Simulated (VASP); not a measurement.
# HfB (Fm-3m) in VASP: further runs

Aim: see how the results for HfB move with the level of theory and the settings. Levels: PBE, PBEsol. Tasks: equation of state.

Everything below comes from runs of VASP 6.6.1. Logs are shortened: lines on timing, memory, paths and dates and some standing lists are left out, and cuts for length are marked.

## (1) The crystal as given

The structure is cubic, space group Fm-3m (No. 225). Conventional cell: a = 4.620 Å, b = 4.620 Å, c = 4.620 Å, α = 90.00°, β = 90.00°, γ = 90.00°. Hf (site symmetry m-3m) has 6 B at 2.31 Å as nearest neighbours. Around B (site symmetry m-3m) lie 6 Hf at 2.31 Å.

## (2) Equation of state, PBE, 11.59 Å³/atom (volume scaled by 0.94)

The input, INCAR:

```
ALGO = Normal
EDIFF = 1E-7
ENCUT = 520
GGA = PE
ISIF = 2
ISMEAR = -1
LASPH = True
LCHARG = False
LREAL = False
LWAVE = False
NBANDS = 14
NELM = 100
PREC = Accurate
SIGMA = 0.05
```

The input, KPOINTS:

```
k-points
0
Gamma
  10 10 10
```

The input, POSCAR:

```
HfB
1.0
    0.0000000000      2.2628439111      2.2628439111
    2.2628439111      0.0000000000      2.2628439111
    2.2628439111      2.2628439111      0.0000000000
Hf B
1 1
Direct
    0.5000000000      0.5000000000      0.5000000000
    0.0000000000      0.0000000000      0.0000000000
```

Potentials or basis: VASP PAW PBE potentials, release 64 (Hf_pv, B).

On the command line:

```
cat potpaw_PBE.64/Hf_pv/POTCAR potpaw_PBE.64/B/POTCAR > POTCAR
mpirun -np 1 vasp_std > vasp.out
```

OUTCAR:

```text
EDIFF = 1E-7
   ENCUT = 520
   GGA = PE
   ISIF = 2
   ISMEAR = -1
   LASPH = True
   LREAL = False
   NELM = 100
   PREC = Accurate

 ion  position               nearest neighbor table
   1  0.500  0.500  0.500-   2 2.26   2 2.26   2 2.26   2 2.26   2 2.26   2 2.26
   2  0.000  0.000  0.000-   1 2.26   1 2.26   1 2.26   1 2.26   1 2.26   1 2.26

  LATTYP: Found a face centered cubic cell.
 ALAT       =     4.5256878222

  Lattice vectors:

 A1 = (   0.0000000000,   2.2628439111,   2.2628439111)
 A2 = (   2.2628439111,   0.0000000000,   2.2628439111)
 A3 = (   2.2628439111,   2.2628439111,   0.0000000000)

Analysis of symmetry for initial positions (statically):
=====================================================================
 Subroutine PRICEL returns:
 Original cell was already a primitive cell.

 Routine SETGRP: Setting up the symmetry group for a
 face centered cubic supercell.

 Subroutine GETGRP returns: Found 48 space group operations
 (whereof 48 operations were pure point group operations)
 out of a pool of 48 trial point group operations.

The static configuration has the point symmetry O_h .

Analysis of symmetry for dynamics (positions and initial velocities):
=====================================================================
 Subroutine PRICEL returns:
 Original cell was already a primitive cell.

 Routine SETGRP: Setting up the symmetry group for a
 face centered cubic supercell.

 Subroutine GETGRP returns: Found 48 space group operations
 (whereof 48 operations were pure point group operations)
 out of a pool of 48 trial point group operations.

The dynamic configuration has the point symmetry O_h .

 Subroutine INISYM returns: Found 48 space group operations
 (whereof 48 operations are pure point group operations),
 and found     1 'primitive' translations

----------------------------------------------------------------------------------------

                                     Primitive cell

  volume of cell :      23.1736

  direct lattice vectors                    reciprocal lattice vectors
     0.000000000  2.262843911  2.262843911    -0.220960888  0.220960888  0.220960888
     2.262843911  0.000000000  2.262843911     0.220960888 -0.220960888  0.220960888
     2.262843911  2.262843911  0.000000000     0.220960888  0.220960888 -0.220960888

  length of vectors
     3.200144549  3.200144549  3.200144549     0.382715484  0.382715484  0.382715484

  position of ions in fractional coordinates (direct lattice)
     0.500000000  0.500000000  0.500000000
     0.000000000  0.000000000  0.000000000

  ion indices of the primitive-cell ions
   primitive index   ion index
                 1           1
                 2           2

----------------------------------------------------------------------------------------

 KPOINTS: k-points

Automatic generation of k-mesh.
 Grid dimensions read from file:
 generate k-points for:   10   10   10

 Generating k-lattice:

  Cartesian coordinates                     Fractional coordinates (reciprocal lattice)
    -0.022096089  0.022096089  0.022096089     0.100000000  0.000000000  0.000000000
     0.022096089 -0.022096089  0.022096089     0.000000000  0.100000000  0.000000000
     0.022096089  0.022096089 -0.022096089     0.000000000  0.000000000  0.100000000

  Length of vectors
     0.038271548  0.038271548  0.038271548

  Shift w.r.t. Gamma in fractional coordinates (k-lattice)
     0.000000000  0.000000000  0.000000000

 Subroutine IBZKPT returns following result:
 ===========================================

 Found     47 irreducible k-points:

 Following reciprocal coordinates:
            Coordinates               Weight
  0.000000  0.000000  0.000000      1.000000
  0.100000  0.000000  0.000000      8.000000
  0.200000  0.000000  0.000000      8.000000
  0.300000  0.000000  0.000000      8.000000
  0.400000  0.000000  0.000000      8.000000
  0.500000  0.000000  0.000000      4.000000
[... 39 lines left out ...]
 -0.300000  0.400000  0.200000     24.000000
 -0.300000  0.500000  0.200000     12.000000
   k-points           NKPTS =     47   k-points in BZ     NKDIM =     47   number of bands    NBANDS=     14
   number of dos      NEDOS =    301   number of ions     NIONS =      2
   total plane-waves  NPLWV =  13824
   dimension x,y,z NGX =    24 NGY =   24 NGZ =   24
   dimension x,y,z NGXF=    48 NGYF=   48 NGZF=   48
   ions per type =               1   1
   NGX,Y,Z   is equivalent  to a cutoff of  12.47, 12.47, 12.47 a.u.
   NGXF,Y,Z  is equivalent  to a cutoff of  24.94, 24.94, 24.94 a.u.
 SYSTEM =  unknown system
   PREC   = accura    normal or accurate (medium, high low for compatibility)
   ISTART =      0    job   : 0-new  1-cont  2-samecut
   ICHARG =      2    charge: 1-file 2-atom 10-const
   ISPIN  =      1    spin polarized calculation?
   LNONCOLLINEAR =      F non collinear calculations
   LSORBIT =      F    spin-orbit coupling
   LASPH  =      T    aspherical Exc in radial PAW
   ENCUT  =  520.0 eV  38.22 Ry    6.18 a.u.   5.95  5.95  5.95*2*pi/ulx,y,z
   NELM   =    100;   NELMIN=  2; NELMDL= -5     # of ELM steps
   EDIFF  = 0.1E-06   stopping-criterion for ELM
   LREAL  =      F    real-space projection
   EDIFFG = 0.1E-05   stopping-criterion for IOM
   NSW    =      0    number of steps for IOM
   IBRION =     -1    ionic relax: 0-MD 1-quasi-New 2-CG
   NFREE  =      0    steps in history (QN), initial steepest desc. (CG)
   ISIF   =      2    stress and relaxation
   ISYM   =      2    0-nonsym 1-usesym 2-fastsym
   POTIM  = 0.5000    time-step for ionic-motion
   TEBEG  =    0.0;   TEEND  =   0.0 temperature during run
   PSTRESS=    0.0 pullay stress
   NELECT =      13.0000    total number of electrons
   NUPDOWN=      -1.0000    fix difference up-down
   EMIN   =  10.00;   EMAX   =-10.00  energy-range for DOS
   EFERMI =   0.00;   METHOD = LEGACY
   ISMEAR =    -1;   SIGMA  =   0.05  broadening in eV -4-tet -1-fermi 0-gaus
   EFERMI_NEDOS =   21; number of points for ismear=-14 and -15
   IALGO  =     38    algorithm
   IMIX   =      4    mixing-type and parameters
     AMIX     =   0.40;   BMIX     =  1.00
     AMIX_MAG =   1.60;   BMIX_MAG =  1.00
  volume/ion in A,a.u.               =      11.59        78.19
  Fermi-wavevector in a.u.,A,eV,Ry     =   1.350179  2.551468 24.803194  1.822983
  Thomas-Fermi vector in A             =   2.477705
   LORBIT       =      0    0 simple, 1 ext, 2 COOP (PROOUT), +10 PAW based schemes
   GGA     = PE    functional components
   LHFCALC =     F    Hartree Fock is set to
   AEXX    =    0.0000 exact exchange contribution
   IVDW    =     0    specifies the selected vdW correction
   LEPSILON=     F    determine dielectric tensor
   LRPA    =     F    only Hartree local field effects (RPA)
 non-spin polarized calculation
  energy-cutoff  :      520.00
  volume of cell :       23.17
 maximum number of plane-waves:       636
   NGX = 11   NGY = 11   NGZ = 11

 number of electron      13.0000000 magnetization

 Free energy of the ion-electron system (eV)
  ---------------------------------------------------
  ext. energy  EPLUGINS =         0.00000000
  ---------------------------------------------------
  free energy    TOTEN  =       -16.78209047 eV

  energy without entropy =      -16.77364434  energy(sigma->0) =      -16.77786740

 E-fermi :   5.5174     XC(G=0): -12.6027

 val. band max:        5.4619112994   @ k =  -0.2000   0.1000   0.0000
 cond. band min:       5.5509242463   @ k =   0.5000   0.3000   0.1000
 fundamental gap:      0.0890129470
 Fermi energy:         5.5173800414

 k-point     1 :       0.0000    0.0000    0.0000
  band No.  band energies     occupation
      1     -22.4299      2.00000
      2     -22.4299      2.00000
      3     -22.4299      2.00000
      4      -4.2333      2.00000
      5       7.7932      0.00000
      6       7.7932      0.00000
      7       7.7932      0.00000
      8       9.6679      0.00000
      9       9.6679      0.00000
     10       9.6679      0.00000
     11      10.0007      0.00000
     12      10.0007      0.00000
     13      17.4551      0.00000
     14      19.5093      0.00000

 k-point     2 :       0.1000    0.0000    0.0000
  band No.  band energies     occupation
      1     -22.5243      2.00000
      2     -22.4391      2.00000
      3     -22.4391      2.00000
      4      -3.9200      2.00000
      5       6.8502      0.00000
      6       7.4185      0.00000
      7       7.4185      0.00000
      8       8.5821      0.00000
      9       8.5821      0.00000
     10      10.1589      0.00000
     11      12.0855      0.00000
     12      12.0855      0.00000
     13      18.2487      0.00000
     14      19.8076      0.00000

 k-point     3 :       0.2000    0.0000    0.0000
  band No.  band energies     occupation
      1     -22.7635      2.00000
      2     -22.4630      2.00000
      3     -22.4630      2.00000
      4      -3.0541      2.00000
      5       5.2967      1.97606
      6       6.0585      0.00004
      7       6.0585      0.00004
      8       9.2044      0.00000
      9       9.2044      0.00000
     10      10.7013      0.00000
     11      14.6325      0.00000
     12      14.6325      0.00000
     13      19.9786      0.00000
     14      20.4973      0.00000
[... 596 lines left out ...]
 k-point    39 :      -0.3000    0.3000    0.1000
  band No.  band energies     occupation
      1     -23.1349      2.00000
      2     -22.8733      2.00000
      3     -22.6115      2.00000
      4       0.3267      2.00000
      5       2.1187      2.00000
      6       4.3205      2.00000
      7       4.8424      2.00000
      8      11.0485      0.00000
      9      11.5445      0.00000
     10      13.5949      0.00000
     11      16.0617      0.00000
     12      18.7427      0.00000
     13      19.9613      0.00000
     14      21.1003      0.00000

 k-point    40 :      -0.2000    0.3000    0.1000
  band No.  band energies     occupation
      1     -23.0904      2.00000
      2     -22.8002      2.00000
      3     -22.5613      2.00000
      4      -0.3178      2.00000
      5       2.5098      2.00000
      6       4.4064      2.00000
      7       4.8756      1.99999
      8       9.9673      0.00000
      9      12.9374      0.00000
     10      13.5009      0.00000
     11      14.5905      0.00000
     12      18.2642      0.00000
     13      21.0776      0.00000
     14      21.0941      0.00000

 [... further k-points ...]

------------------------ aborting loop because EDIFF is reached ----------------------------------------

  FORCE on cell =-STRESS in cart. coord.  units (eV):
  Direction    XX          YY          ZZ          XY          YZ          ZX
  --------------------------------------------------------------------------------------
  -------------------------------------------------------------------------------------
  Total        7.2111695      7.2111695      7.2111695      0.0000000      0.0000000     -0.0000000
  in kB      498.5658141    498.5658141    498.5658141      0.0000000      0.0000000     -0.0000000
  external PRESSURE =     498.5658141 kB  Pullay stress =       0.0000000 kB

 VOLUME and BASIS-vectors are now :
 -----------------------------------------------------------------------------
  energy-cutoff  :      520.00
  volume of cell :       23.17
      direct lattice vectors                 reciprocal lattice vectors
     0.000000000  2.262843911  2.262843911    -0.220960888  0.220960888  0.220960888
     2.262843911  0.000000000  2.262843911     0.220960888 -0.220960888  0.220960888
     2.262843911  2.262843911  0.000000000     0.220960888  0.220960888 -0.220960888

 POSITION                                       TOTAL-FORCE (eV/Angst)
 -----------------------------------------------------------------------------------
      2.26284      2.26284      2.26284         0.000000      0.000000     -0.000000
      0.00000      0.00000      0.00000         0.000000      0.000000      0.000000
 -----------------------------------------------------------------------------------
    total drift:                               -0.000000     -0.000000      0.000000

  FREE ENERGIE OF THE ION-ELECTRON SYSTEM (eV)
  ---------------------------------------------------
  free  energy   TOTEN  =       -16.7820904656 eV

  energy  without entropy=      -16.7736443408  energy(sigma->0) =      -16.77786740
```

It took 8.7 s on 1 thread of AMD EPYC 9R45 (Zen 5), shared host; peak memory 0.11 GiB.

Results:

```yaml
Free_energy: -16.7821 eV
Pressure: 49.9 GPa
Band_gap_on_the_k_mesh: none (metal or under the smearing width)
```

## (3) Equation of state, PBE, 11.83 Å³/atom (volume scaled by 0.96)

The input, INCAR:

```
SYSTEM = HfB
ALGO     = Normal         ! electronic algorithm
EDIFF    = 1E-7           ! SCF threshold, eV
ENCUT    = 520            ! plane-wave cutoff, eV
GGA      = PE             ! functional
ISIF     = 2              ! what is computed and relaxed
ISMEAR   = -1             ! smearing method
LASPH    = .TRUE.         ! aspherical terms in the spheres
LCHARG   = .FALSE.        ! write CHGCAR
LREAL    = .FALSE.        ! projectors in reciprocal space
LWAVE    = .FALSE.        ! write WAVECAR
NBANDS   = 14             ! bands
NELM     = 100            ! most SCF steps
PREC     = Accurate       ! precision mode
SIGMA    = 0.05           ! smearing width, eV
```

The input, KPOINTS:

```
k-points
0
G
  10 10 10
  0 0 0
```

The input, POSCAR:

```
HfB
1.0
    0.0000000000      2.2787799567      2.2787799567
    2.2787799567      0.0000000000      2.2787799567
    2.2787799567      2.2787799567      0.0000000000
Hf B
1 1
Direct
    0.5000000000      0.5000000000      0.5000000000
    0.0000000000      0.0000000000      0.0000000000
```

Potentials or basis: VASP PAW PBE potentials, release 64 (Hf_pv, B).

On the command line:

```
cat potpaw_PBE.64/Hf_pv/POTCAR potpaw_PBE.64/B/POTCAR > POTCAR
mpirun -np 1 vasp_std > vasp.out
```

Run time: 8 s. Hardware: 1 thread of AMD EPYC 9R45 (Zen 5), shared host; peak memory 0.11 GiB.

The run converged. Its results:

```yaml
Free_energy: -16.9247 eV
Pressure: 42.8 GPa
Band_gap_on_the_k_mesh: none (metal or under the smearing width)
```

## (4) Equation of state, PBE, 12.08 Å³/atom (volume scaled by 0.98)

The input, INCAR:

```
PREC = Accurate ; ENCUT = 520
EDIFF = 1E-7 ; ISMEAR = -1
SIGMA = 0.05 ; LREAL = False
LASPH = True ; NELM = 80
ALGO = Normal ; ISIF = 2
LWAVE = False ; LCHARG = False
GGA = PE ; NBANDS = 14
```

The input, KPOINTS:

```
regular mesh
0
Gamma
  10 10 10
```

The input, POSCAR:

```
HfB
1.0
    0.0000000000      2.2944961772      2.2944961772
    2.2944961772      0.0000000000      2.2944961772
    2.2944961772      2.2944961772      0.0000000000
Hf B
1 1
Direct
    0.5000000000      0.5000000000      0.5000000000
    0.0000000000      0.0000000000      0.0000000000
```

On the command line:

```
cat potpaw_PBE.64/Hf_pv/POTCAR potpaw_PBE.64/B/POTCAR > POTCAR
mpirun -np 1 vasp_std > vasp.out
```

Wall time 8.2 s (1 thread of AMD EPYC 9R45 (Zen 5), shared host); peak memory 0.11 GiB.

The run converged. Its results:

```yaml
Free_energy: -17.0465 eV
Pressure: 36.4 GPa
Band_gap_on_the_k_mesh: none (metal or under the smearing width)
```

## (5) Equation of state, PBE, 12.57 Å³/atom (volume scaled by 1.02)

The input, INCAR:

```
SYSTEM = HfB
  PREC = Accurate
  ENCUT = 520
  EDIFF = 1E-7
  ISMEAR = -1
  SIGMA = 0.05
  LREAL = .FALSE.
  LASPH = .TRUE.
  NELM = 80
  ALGO = Normal
  ISIF = 2
  LWAVE = .FALSE.
  LCHARG = .FALSE.
  GGA = PE
  NBANDS = 14
```

The input, KPOINTS:

```
regular mesh
0
G
  10 10 10
  0 0 0
```

The input, POSCAR:

```
HfB
1.0
    0.0000000000      2.3252984591      2.3252984591
    2.3252984591      0.0000000000      2.3252984591
    2.3252984591      2.3252984591      0.0000000000
Hf B
1 1
Direct
    0.5000000000      0.5000000000      0.5000000000
    0.0000000000      0.0000000000      0.0000000000
```

On the command line:

```
cat potpaw_PBE.64/Hf_pv/POTCAR potpaw_PBE.64/B/POTCAR > POTCAR
mpirun -np 1 vasp_std > vasp.out
```

It took 8.1 s on 1 thread of AMD EPYC 9R45 (Zen 5), shared host; peak memory 0.12 GiB.

Results (log left out):

```yaml
Free_energy: -17.2350 eV
Pressure: 25.1 GPa
Band_gap_on_the_k_mesh: none (metal or under the smearing width)
```

## (6) Equation of state, PBE, 12.82 Å³/atom (volume scaled by 1.04)

The input, INCAR:

```
ALGO = Normal
EDIFF = 1E-7
ENCUT = 520
GGA = PE
ISIF = 2
ISMEAR = -1
LASPH = True
LCHARG = False
LREAL = False
LWAVE = False
NBANDS = 14
NELM = 80
PREC = Accurate
SIGMA = 0.05
```

The input, KPOINTS:

```
k-points
0
Gamma
  10 10 10
```

The input, POSCAR:

```
HfB
1.0
    0.0000000000      2.3403982228      2.3403982228
    2.3403982228      0.0000000000      2.3403982228
    2.3403982228      2.3403982228      0.0000000000
Hf B
1 1
Direct
    0.5000000000      0.5000000000      0.5000000000
    0.0000000000      0.0000000000      0.0000000000
```

Potentials or basis: VASP PAW PBE potentials, release 64 (Hf_pv, B).

On the command line:

```
cat potpaw_PBE.64/Hf_pv/POTCAR potpaw_PBE.64/B/POTCAR > POTCAR
mpirun -np 1 vasp_std > vasp.out
```

Run time: 13 s. Hardware: 1 thread of AMD EPYC 9R45 (Zen 5), shared host; peak memory 0.13 GiB.

It converged, with:

| Property | Result |
| --- | --- |
| Free energy | -17.3047 eV |
| Pressure | 20.2 GPa |
| Band gap on the k mesh | none (metal or under the smearing width) |

## (7) Equation of state, PBE, 13.07 Å³/atom (volume scaled by 1.06)

The input, INCAR:

```
SYSTEM = HfB
PREC     = Accurate       ! precision mode
ENCUT    = 520            ! plane-wave cutoff, eV
EDIFF    = 1E-7           ! SCF threshold, eV
ISMEAR   = -1             ! smearing method
SIGMA    = 0.05           ! smearing width, eV
LREAL    = .FALSE.        ! projectors in reciprocal space
LASPH    = .TRUE.         ! aspherical terms in the spheres
NELM     = 80             ! most SCF steps
ALGO     = Normal         ! electronic algorithm
ISIF     = 2              ! what is computed and relaxed
LWAVE    = .FALSE.        ! write WAVECAR
LCHARG   = .FALSE.        ! write CHGCAR
GGA      = PE             ! functional
NBANDS   = 14             ! bands
```

The input, KPOINTS:

```
regular mesh
0
G
  10 10 10
  0 0 0
```

The input, POSCAR:

```
HfB
1.0
    0.0000000000      2.3553056198      2.3553056198
    2.3553056198      0.0000000000      2.3553056198
    2.3553056198      2.3553056198      0.0000000000
Hf B
1 1
Direct
    0.5000000000      0.5000000000      0.5000000000
    0.0000000000      0.0000000000      0.0000000000
```

On the command line:

```
cat potpaw_PBE.64/Hf_pv/POTCAR potpaw_PBE.64/B/POTCAR > POTCAR
mpirun -np 1 vasp_std > vasp.out
```

Wall time 13 s (1 thread of AMD EPYC 9R45 (Zen 5), shared host); peak memory 0.13 GiB.

Results (log left out):

```yaml
Free_energy: -17.3599 eV
Pressure: 15.7 GPa
Band_gap_on_the_k_mesh: none (metal or under the smearing width)
```

## (8) Equation of state, PBE

Potentials or basis: VASP PAW PBE potentials, release 64 (Hf_pv, B).

This step only gathers the single runs of the series.

What came out:

```
Equilibrium volume : 14.14 Å³/atom (rough: see the caveat)
Bulk modulus       : 171 GPa (rough)
```

Energy against volume, from the lowest point:
```tsv
volume (Å³/atom)	energy (meV/atom)
11.587	288.90
11.833	217.62
12.080	156.69
12.326	105.25
12.573	62.46
12.819	27.60
13.066	0.00
```

Caveat: the minimum lies near or beyond the end of the volumes run.

(Part 1 of 2 ends here.)
